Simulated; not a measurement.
# SmP and SmSb in the rock salt type

All numbers below come from DFT PBE, scalar-relativistic, plane waves, PAW, and for the lanthanide a 4f-in-core norm-conserving potential. All cells share a 690 eV cutoff and Γ-centred k meshes spaced about 0.3 Å⁻¹ or finer (0.25 for metals, 2π included). No spin polarisation.

Formation energies are uncorrected and refer to the elements' standard structures at the same level. The references include black phosphorus.

SmP in the rock salt type (Fm-3m (No. 225); COD) has a = 5.797 Å, 24.35 Å³/atom, shortest distance 2.90 Å (Sm–P), formation energy -1.60 eV/atom, no gap on its mesh:

```
Sm P
1.0
     0.00000    2.89831    2.89831
     2.89831    0.00000    2.89831
     2.89831    2.89831    0.00000
Sm P
1 1
Direct
  0.50000 0.50000 0.50000
  0.00000 0.00000 0.00000
```

Problem. Predict cell, gap and energy of SmSb in the same type.

Solution. SmSb (COD) has a = 6.305 Å, 31.34 Å³/atom, shortest distance 3.15 Å (Sm–Sb), formation energy -1.19 eV/atom, no gap on its mesh. The volume per atom changes by +28.7 % and the formation energy by +0.41 eV/atom (from unrounded values). The covalent radius goes from 1.07 Å (P) to 1.39 Å (Sb), a change of +0.32 Å, and the nearest contact of that site goes from 2.90 Å (P–Sm) to 3.15 Å (Sb–Sm); the electronegativity goes from 2.19 to 2.05.

```
CELL_PARAMETERS angstrom
0.00000 3.15274 3.15274
3.15274 0.00000 3.15274
3.15274 3.15274 0.00000
ATOMIC_POSITIONS crystal
Sm 0.50000 0.50000 0.50000
Sb 0.00000 0.00000 0.00000
```

These runs have no spin–orbit coupling, which can matter for Sb. The reference form of P is held partly by dispersion forces, which this level lacks. A negative formation energy doesn't yet make a cell stable against other compositions. Some types were kept out of the candidates beforehand, so the set may lack a known form.

The lanthanide is trivalent by construction, without f bands, f moments or other valences. The reference runs of the other elements, and any phases without the lanthanide, used 420 eV, which shifts energies against them by under 10 meV/atom. The lanthanide's reference is the lowest of its hcp, dhcp and fcc cells.
